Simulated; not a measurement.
Here is a calculation.

Contents of input.yaml:

```yaml
crystal:
  lattice:
    - [5.0975180767, 0.0, 0.0]
    - [0.0, 5.0975180767, 0.0]
    - [0.0, 0.0, 5.0975180767]
  atoms:
    - { symbol: La, position: [0.5, 0.0, 0.5] }
    - { symbol: La, position: [0.0, 0.5, 0.5] }
    - { symbol: La, position: [0.5, 0.5, 0.0] }
    - { symbol: Al, position: [0.0, 0.0, 0.0] }
    - { symbol: "N", position: [0.5, 0.5, 0.5] }
hamiltonian:
  xc: pbesol
  pseudopotentials: { kind: paw }
kpoints:
  mp_grid: { grid: [5, 5, 5] }
  band_path:
    path:
      - [[0.0, 0.0, 0.0], [0.0, 0.5, 0.0], [0.5, 0.5, 0.0], [0.0, 0.0, 0.0], [0.5, 0.5, 0.5], [0.0, 0.5, 0.0]]
      - [[0.5, 0.5, 0.0], [0.5, 0.5, 0.5]]
    npoints: 14
scf:
  occupations: { method: fermi_dirac, width: 0.05 }
  n_extra_bands: 12
output:
  forces: true
  stress: true
  eigenvalues: true
  fatbands: true
```

Potentials or basis: built-in PAW.

The run is started by

```console
$ dft run input.yaml --threads 2 --pin off --max-ram 5632MiB --backend cpu --events-out ev --progress --plain --runs-dir out
```

Predict the band gap on the k mesh.

none (metal or under the smearing width).

Predict the pressure.

-2.6 GPa.

Levels at the corners of the path, in eV from the Fermi level:
| point | band 18 | band 19 | band 20 | band 21 | band 22 | band 23 |
| --- | --- | --- | --- | --- | --- | --- |
| Γ | -0.92 | -0.92 | -0.81 | -0.81 | -0.81 | 0.89 |
| X | -1.65 | -0.58 | -0.58 | -0.41 | 0.58 | 1.07 |
| M | -1.21 | -1.11 | -1.11 | 1.15 | 1.15 | 1.25 |
| Γ | -0.92 | -0.92 | -0.81 | -0.81 | -0.81 | 0.89 |
| R | 0.35 | 0.35 | 0.35 | 0.74 | 0.74 | 0.74 |
| X | -1.65 | -0.58 | -0.58 | -0.41 | 0.58 | 1.07 |
| M | -1.21 | -1.11 | -1.11 | 1.15 | 1.15 | 1.25 |
| R | 0.35 | 0.35 | 0.35 | 0.74 | 0.74 | 0.74 |

Caveat: spin-orbit coupling is left out, which moves the levels of the heavy elements; the PAW data sets come from PBE, with cores solved anew for the run's functional, which leaves a small shift of forces and pressure.

The PBEsol band structure behind this (5 atoms in its input) took 11 s (wall time) on 2 threads of Arm Neoverse V2, with a peak memory of 0.47 GiB. The host was shared, and the program was a development build.
